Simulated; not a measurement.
Crystal: SiO2.

```xyz
9
Lattice="4.9150 0.0000 0.0000 -2.4575 4.2565 0.0000 0.0000 0.0000 5.4313" Properties=species:S:1:pos:R:3 pbc="T T T"
Si    2.3047    0.0000    1.8104
Si   -1.1523    1.9959    3.6209
Si    1.3051    2.2606    0.0000
O     2.7648    2.4969    4.7892
O     3.2374    0.6137    2.9788
O     1.3702    1.1459    1.1683
O    -1.0873    3.1105    2.4525
O     0.7800    3.6428    0.6421
O     0.3073    1.7596    4.2630
```

The cell comes from a database or a generator and needn't be the stable form of this composition.

- Program: an electronic-structure code
- Task: relaxation of cell and atoms
- Functional: RPBE
- Potentials or basis: built-in PAW
- Cutoff: 420 eV (not typed: the program's choice for these potentials)
- k mesh: 6 × 6 × 5
- Occupations: fermi-dirac, width 0.05 eV
- Spin: no spin polarisation

At the start: volume 12.63 Å³/atom.

Problem. Where does the relaxation end?

Solution. It ends after 10 steps and the volume is 13.96 Å³/atom (+10.6 %); space group P3_121 (No. 152, to 0.05 Å).

The path:
```tsv
step	energy change (eV)	largest force (eV/Å)	volume (Å³)
1	0.0000	0.4097	113.63
2	-0.1012	0.1895	116.64
3	-0.1343	0.0867	120.10
4	-0.1431	0.0558	122.54
5	-0.1437	0.0311	123.47
6	-0.1444	0.0029	123.30
7	-0.1957	0.0029	123.30
8	-0.1952	0.0039	124.94
9	-0.1936	0.0107	125.62
10	-0.2015	0.0106	125.62
```

Final structure:
```yaml
crystal:
  lattice:
    - [5.09751, 0.00000, 0.00000]
    - [-2.54875, 4.41457, 0.00000]
    - [0.00000, 0.00000, 5.58214]
  atoms:
    - { symbol: Si, position: [0.48471, 0.00000, 0.33333] }
    - { symbol: Si, position: [0.00000, 0.48471, 0.66667] }
    - { symbol: Si, position: [0.51529, 0.51529, 0.00000] }
    - { symbol: O, position: [0.82441, 0.58405, 0.85971] }
    - { symbol: O, position: [0.75964, 0.17559, 0.52638] }
    - { symbol: O, position: [0.41595, 0.24036, 0.19305] }
    - { symbol: O, position: [0.17559, 0.75964, 0.47362] }
    - { symbol: O, position: [0.58405, 0.82441, 0.14029] }
    - { symbol: O, position: [0.24036, 0.41595, 0.80695] }
```

Caveat: the plane-wave basis is chosen anew once the cell has moved, so the energies of steps on either side of that aren't comparable; the pressure holds a Pulay correction of +0.5 GPa for the finite cutoff; the PAW data sets come from PBE, with cores solved anew for the run's functional, which leaves a small shift of forces and pressure.

A run of the RPBE cell relaxation behind this (9 atoms in its input) needed 34 s (wall time) on 4 threads of Arm Neoverse V1, with a peak memory of 0.44 GiB. The command was `dft run input.yaml --threads 4 --pin off --max-ram 11264MiB --backend cpu --events-out ev --progress --plain --runs-dir out`. The host was shared, and the program was a development build.
